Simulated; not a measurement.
# Ta (P6_3/mmc): notebook

One crystal, Ta, is run at these levels: revPBE, BLYP, r2SCAN, PBE; tasks: band structure.

Everything below comes from runs of the program. Logs are shortened: lines on timing, memory, paths and dates and some standing lists are left out, and cuts for length are marked.

## Step 1: Starting point

It takes space group P6_3/mmc (No. 194, hexagonal). Conventional cell: a = 2.900 Å, b = 2.900 Å, c = 5.166 Å, α = 90.00°, β = 90.00°, γ = 120.00°. Ta (site symmetry -6m2) has 12 Ta at 2.90 to 3.08 Å as nearest neighbours.

This isn't the form of Ta at room conditions, which is bcc.

## Step 2: Band structure, revPBE

Input file input.yaml:

```yaml
crystal:
  lattice:
    - [2.9003720726, 0.0, 0.0]
    - [-1.4501860363, 2.5117958953, 0.0]
    - [0.0, 0.0, 5.166274]
  atoms:
    - { symbol: Ta, position: [0.3333333333, 0.6666666667, 0.25] }
    - { symbol: Ta, position: [0.6666666667, 0.3333333333, 0.75] }
hamiltonian:
  xc: revpbe
  pseudopotentials: { kind: paw }
kpoints:
  mp_grid: { grid: [6, 6, 3] }
  band_path:
    path:
      - [[0.0, 0.0, 0.0], [0.5, 0.0, 0.0], [0.3333333333, 0.3333333333, 0.0], [0.0, 0.0, 0.0], [0.0, 0.0, 0.5], [0.5, 0.0, 0.5], [0.3333333333, 0.3333333333, 0.5], [0.0, 0.0, 0.5]]
      - [[0.5, 0.0, 0.5], [0.5, 0.0, 0.0]]
      - [[0.3333333333, 0.3333333333, 0.0], [0.3333333333, 0.3333333333, 0.5]]
    npoints: 14
scf:
  occupations: { method: fermi_dirac, width: 0.05 }
  n_extra_bands: 6
output:
  forces: true
  stress: true
  eigenvalues: true
  fatbands: true
  write_density: true
  write_potential: true
  elf: true
  volumetric_format: npy
```

Potentials or basis: built-in PAW.

The run is started by

```bash
dft run input.yaml --threads 2 --pin off --max-ram 5632MiB --backend cpu --events-out ev --progress --plain --runs-dir out
```

Output:

```text
Warning: RAYON_NUM_THREADS=2 ignored (pool sized by the plan → 2); use --threads N
scf.n_extra_bands = 6 over 13 filled bands (N_el = 26.0): the run solves 19 bands
Engine: dft, aarch64-unknown-linux-gnu
Pseudopotentials: kind: paw
Pseudopotential: Ta, paw, valence charge 13, recommended cutoff 420 eV (normal), Ta.paw
Functional definition: revPBE
  parameter kappa = 1.245
  parameter beta = 0.06672455060314922
  exchange = pbe_x(kappa = kappa, mu = beta*pi^2/3)
  correlation = pbe_c(beta = beta)
Crystal: 2 atoms, lattice volume = 37.637 Å³
Basis set: ecut = 420 eV, 725 PW (Γ), exchange–correlation on 40×40×72 points (8 copies of the dense FFT grid, shifted against one another)
Bands: 19, of which v1, the nominal top of the filled ones, is band 13 counted from 1 (12 counted from 0)
Symmetry: 24 space group operations
Space group: P63/mmc (ITA 194), of the structure as read, at distance tolerance 3.4e-5 Å
k-points: 14 of 108
Non-local potential: Ta, projectors of the file, l = 0: 3, l = 1: 2, l = 2: 2, l = 3: 1
PAW form: soft (Blöchl's): semilocal exchange-correlation on the pseudo side does not see the compensation charge
PAW frozen core: Ta, regenerated for the run's functional, and the local potential with it (the file was generated under x = pbe(κ = 0.804, μ = 0.2195149727645171), c = pbe(β = 0.06672455060314922))
PAW one-centre angular grid: Ta, 590 points (default); XC on 64 Gauss nodes
Initial density: superposition of atomic densities (neutral atoms: chi_scale 0, normalization atom), corrected by the library's trained network
Initial wavefunctions: pseudopotential atomic-orbital guess
Functional: x = revpbe(κ = 1.245, μ = 0.2195149727645171), c = pbe(β = 0.06672455060314922)
SCF iter   1: F=—  HF=-19881.826813 eV  |F-HF|=—  |Δ(HF+E_count)|=         —  Δρ=6.20e-3  dr2=8.14e-3  ethr=1.77e-3  ⟨swp⟩=5.6  Hψ=1185  notcnv=0  defer=1
preconditioner: auto → Kerker (q_TF=auto, 2.565 Å⁻¹)  [metal: Δε(μ)=0.116 eV  Ē_g=5.632 eV  σ=0.050 eV  W_gap=0.43  n_scr=10 (ndim 8)  ℏωp=19.1 eV  f_vac=0.000  D(μ)=2.60/eV (n_scr^D=34)]
SCF iter   2: F=—  HF=-19881.826026 eV  |F-HF|=—  |Δ(HF+E_count)|=   7.87e-4  Δρ=3.71e-3  dr2=3.32e-3  ethr=3.13e-5  ⟨swp⟩=1.6  Hψ=395  notcnv=0  defer=1
SCF iter   3: F=—  HF=-19881.825573 eV  |F-HF|=—  |Δ(HF+E_count)|=   4.53e-4  Δρ=4.69e-4  dr2=4.84e-5  ethr=1.28e-5  ⟨swp⟩=2.0  Hψ=317  notcnv=0  defer=1
SCF iter   4: F=—  HF=-19881.825589 eV  |F-HF|=—  |Δ(HF+E_count)|=   1.64e-5  Δρ=1.29e-4  dr2=4.52e-6  ethr=1.86e-7  ⟨swp⟩=2.4  Hψ=441  notcnv=0  defer=1
iter 5 did not close the SCF: its close was put off for the readings that it lacked (scf_convergence_deferred on its scf_iter line)
SCF iter   5: F=-19881.825589 eV  HF=-19881.825589 eV  |F-HF|=1.02e-8  |Δ(HF+E_count)|=   1.40e-7  Δρ=2.44e-5  dr2=8.98e-8  ethr=1.74e-8  ⟨swp⟩=1.2  Hψ=264  notcnv=0  defer=1
SCF iter   6: F=-19881.825589 eV  HF=-19881.825589 eV  |F-HF|=1.28e-9  |Δ(HF+E_count)|=   2.55e-8  Δρ=5.79e-6  dr2=5.43e-9  ethr=3.45e-10  ⟨swp⟩=6.6  Hψ=1491  notcnv=0
SCF 1 converged in 6 iterations: F = -19881.825589 eV  dr2 = 5.43e-9
NSCF: frozen V_eff on 129 k-points
SCF converged after 6 iterations
Free energy (F): -19881.825589 eV
Harris-Foulkes:  -19881.825589 eV  (|F-HF|=1.28e-9)
Internal energy: -19881.804222 eV  (E = F + TS)
E sigma→0 (E₀):  -19881.814906 eV
Entropy (-TS):   -0.021367 eV (-10.683 meV/atom)
Fermi energy:    18.275695 eV
--- Per-component energies (eV) ---
  E_band       = -228.535405
  E_kinetic    = 730.365269
  E_local      = -1151.714994  (includes V_loc(G=0)·N_el)
  E_nonlocal   = 27.956478
  E_hartree    = 397.971703
  E_xc         = -436.621153
  E_vxc        = -406.914606  (∫ρ·V_xc dr)
  E_paw        = -16810.310211  (= ΣΔE_a)
  E_vpaw       = -224.169858  (= ΣTr[D̂ρ^β])
  E_aug_tail   = 0.000312  (compensation charges beyond the density's cutoff)
  E_ewald      = -2639.413084
  E_core_change = -0.038542  (= ΣΔE_core)
  E_smearing   = -0.021367  (= −TS)
  E_closure    = 0.000000  (closes the sum)
  Σ components = -19881.825589   (vs F -19881.825589, Δ=0.00e0)
--- Forces (eV/Å), atoms counted from 1 ---
  atom   1  Ta     0.00000000    -0.00000000     0.00000000
  atom   2  Ta     0.00000000     0.00000000     0.00000000
  max |Σ_I F_I| component: 0.00e0 eV/Å
--- Stress (GPa, compression-positive) ---
        1.264222      -0.000000       0.000000
        0.000000       1.264222       0.000000
        0.000000       0.000000       0.732795
  P = ⅓ Tr σ = 1.0871 GPa (10.871 kbar)
--- Band table (eV; the first three rows and the last of 14) ---
  k-point 0: bands = ["-49.3630", "-49.3045", "-16.2990", "-15.4892", "-15.3809", "-15.3809", "-15.2998", "-15.2998", "10.0678", "13.3273", "17.6772", "18.0701", "18.8333", "18.8333", "19.3946", "19.3946", "21.2243", "21.2243", "23.3761"]
  k-point 1: bands = ["-49.3485", "-49.3192", "-16.1051", "-15.7007", "-15.3608", "-15.3608", "-15.3202", "-15.3202", "10.9664", "12.7232", "17.1818", "17.2710", "18.7918", "18.7918", "19.0834", "19.0834", "22.0152", "22.0152", "23.1327"]
  k-point 2: bands = ["-49.3385", "-49.2869", "-16.2146", "-15.6447", "-15.5652", "-15.5006", "-15.4516", "-15.3495", "11.0669", "14.3512", "17.0231", "17.4651", "18.3373", "19.0148", "19.8300", "19.9679", "20.3660", "20.5012", "23.6645"]
  k-point 13: bands = ["-49.2385", "-49.2385", "-16.1292", "-16.1292", "-16.0985", "-15.9971", "-15.6446", "-15.6446", "15.8938", "15.9410", "15.9410", "16.5033", "17.6092", "17.6092", "19.3807", "20.5882", "23.1820", "23.1820", "26.2054"]
```

Wall time 2.5 s (2 threads of Arm Neoverse V1, shared host); peak memory 0.3 GiB.

Results:

| Item | Value |
| --- | --- |
| Free energy | -19881.8256 eV |
| Pressure | 1.1 GPa |
| Band gap on the k mesh | none (metal or under the smearing width) |

Stress tensor (GPa, compression positive):
```
1.26 0.00 0.00
0.00 1.26 0.00
0.00 0.00 0.73
```

Levels at the corners of the path, in eV from the Fermi level:
```csv
point,band 11,band 12,band 13,band 14,band 15,band 16
Γ,-0.60,-0.21,0.56,0.56,1.12,1.12
M,-3.36,-0.53,-0.41,0.45,0.84,5.50
K,-2.00,-1.70,-0.58,-0.58,1.01,3.98
Γ,-0.60,-0.21,0.56,0.56,1.12,1.12
A,-1.22,-1.22,0.61,0.61,0.61,0.61
L,-2.33,-2.33,1.40,1.40,2.57,2.57
H,-2.00,-2.00,-0.68,-0.68,1.49,1.49
A,-1.22,-1.22,0.61,0.61,0.61,0.61
L,-2.33,-2.33,1.40,1.40,2.57,2.57
M,-3.36,-0.53,-0.41,0.45,0.84,5.50
K,-2.00,-1.70,-0.58,-0.58,1.01,3.98
H,-2.00,-2.00,-0.68,-0.68,1.49,1.49
```

Caveat: the k mesh is coarse (spacing up to 0.42 Å⁻¹), so the values aren't converged; spin-orbit coupling is left out, which moves the levels of the heavy elements; the PAW data sets come from PBE, with cores solved anew for the run's functional, which leaves a small shift of forces and pressure.

[end of part 1 of 2]
